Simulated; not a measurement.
## NMR crystallography of TaNO: given against relaxed positions

Start: a COD entry, atoms as given.

Space group C2/m (No. 12); a = 12.9862, b = 3.8909, c = 6.7254 Å, β = 107.41°.

```csv
site,Wyckoff,site symmetry,x,y,z
Ta1,4i,m,0.6024,0.0000,0.2063
Ta3,4i,m,0.3110,0.0000,0.1942
N5,4i,m,0.7586,0.0000,0.1475
N7,4i,m,0.4458,0.0000,0.1372
O9,4i,m,0.1347,0.0000,0.2109
O11,4i,m,0.3586,0.0000,0.4931
```

One atom of each set is listed; the run and its k-mesh use a cell of 12 atoms with edges of 6.78, 6.78, 6.73 Å.

Computed with an electronic-structure code: DFT, PBE, plane waves and PAW (field gradients read without the response of the frozen cores, which leaves them typically 4 to 6 % off), scalar-relativistic, 420 eV cutoff, Γ-centred 7×7×4 k-points, Fermi–Dirac smearing 0.02 eV.

The largest force at the start is 0.52 eV/Å. Relaxing the ions at fixed cell moves them by 0.014 Å at most (atom 12, O) and 0.011 Å rms. End positions:

Ta1 (0.6028, 0.0000, 0.2076)
Ta3 (0.3103, 0.0000, 0.1948)
N5 (0.7595, 0.0000, 0.1482)
N7 (0.4455, 0.0000, 0.1368)
O9 (0.1338, 0.0000, 0.2110)
O11 (0.3597, 0.0000, 0.4933)

```
site  moved (Å)                      first shell before                       first shell after  V_zz before (10²¹ V/m²)  η before
 Ta1      0.009  3 O at 1.93–1.99 Å, 3 N at 1.95–2.21 Å  3 O at 1.92–1.99 Å, 3 N at 1.95–2.21 Å                    -6.87      0.31
 Ta3      0.011  4 N at 1.90–2.20 Å, 2 O at 1.92–2.33 Å  4 N at 1.91–2.21 Å, 2 O at 1.92–2.33 Å                    12.29      0.65
  N5      0.011                     4 Ta at 2.05–2.20 Å                     4 Ta at 2.05–2.21 Å                    -0.52      0.19
  N7      0.005                     3 Ta at 1.90–2.21 Å                     3 Ta at 1.91–2.21 Å                    -2.02      0.75
  O9      0.012                     3 Ta at 1.99–2.33 Å                     3 Ta at 1.99–2.33 Å                    -2.86      0.93
 O11      0.014         2 Ta at 1.92–1.93 Å, angle 177°              2 Ta at 1.92 Å, angle 175°                     1.43      0.38
```

Question: How do the gradients change?

Answer: 

```json
{"site": "Ta1", "V_zz after": "-4.50", "η after": "0.71", "change of V_zz": "+2.37"}
{"site": "Ta3", "V_zz after": "13.41", "η after": "0.26", "change of V_zz": "+1.12"}
{"site": "N5", "V_zz after": "-0.57", "η after": "0.23", "change of V_zz": "-0.05"}
{"site": "N7", "V_zz after": "-1.88", "η after": "0.82", "change of V_zz": "+0.14"}
{"site": "O9", "V_zz after": "-2.85", "η after": "0.86", "change of V_zz": "+0.01"}
{"site": "O11", "V_zz after": "1.35", "η after": "0.54", "change of V_zz": "-0.08"}
```

The largest change of V_zz is on Ta1, from -6.87 to -4.50. In per cent, |V_zz| changes by -35 to +9 on Ta, -7 to +10 on N, -6 to 0 on O (all sites that start above 0.5). Where |V_zz| stays above 0.1 and the axes keep their order, η moves most on Ta1, from 0.31 to 0.71. On N5 V_xx and V_yy change places (or their axes turn by over 50°), so the two values of η hide a larger change.

Without spin–orbit coupling the gradients at and beside Ta can be off by some per cent, at some sites by more.
Before: At this cell the principal stresses reach 7 GPa in size with PBE, which can matter for small gradients.
After: At this cell the principal stresses reach 5 GPa in size with PBE, which can matter for small gradients.

Run times: of two timed runs behind this (inputs of 12 atoms), the shorter took 35 s of wall time and the longer 79 s, on one thread of Intel Xeon Platinum 8488C (Sapphire Rapids). Launch command: `dft run input.yaml --threads 1 --pin off --max-ram 3072MiB --backend cpu --events-out ev --progress --plain --runs-dir out`. The hosts were shared, and the program was a development build.
